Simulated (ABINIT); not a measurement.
TaCuN2:

```
Ta Cu N
1.0
     1.56800    0.90529    5.81267
    -1.56800    0.90529    5.81267
     0.00000   -1.81057    5.81267
Ta Cu N
1 1 2
Direct
  0.50000 0.50000 0.50000
  0.00000 0.00000 0.00000
  0.88100 0.88100 0.88100
  0.11900 0.11900 0.11900
```

Base run:

- Program: ABINIT 10.8.3 (patched build)
- Functional: PBEsol
- Potentials or basis: PseudoDojo NC SR PBEsol v0.4.1 standard
- Cutoff: 1252 eV
- k mesh: 10 × 10 × 10
- Occupations: fermi-dirac, width 0.05 eV
- Spin: no spin polarisation

Its results: band gap on the k mesh 0.95 eV, indirect (least direct gap 1.40 eV); pressure 16.6 GPa; largest force 6.323 eV/Å.

Problem. The run is repeated on the same cell with these changes: functional from PBEsol to LDA; potentials or basis from PseudoDojo NC SR PBEsol v0.4.1 standard to JTH PAW LDA v2.0; cutoff from 1252 eV to 707 eV. What comes out?

Solution. Band gap on the k mesh 0.91 eV, indirect (least direct gap 1.36 eV); pressure 12.0 GPa; largest force 6.283 eV/Å.

Caveats: spin-orbit coupling is left out, which moves the levels of the heavy elements; forces of over 1 eV/Å show positions far from the minimum, so gaps and moduli don't describe the material at rest.

A k mesh can miss the band edges.

Wall-clock times with 4 atoms in the input: LDA band structure, 5.4 min; PBEsol band structure, 12 min. They ran on 4 MPI ranks of Arm Neoverse V1. Launch command: `mpirun --bind-to none -np 4 abinit run.abi > log 2>&1`. The times give a sense of scale, and aren't a controlled comparison. The hosts were shared with other jobs, which can slow a run.
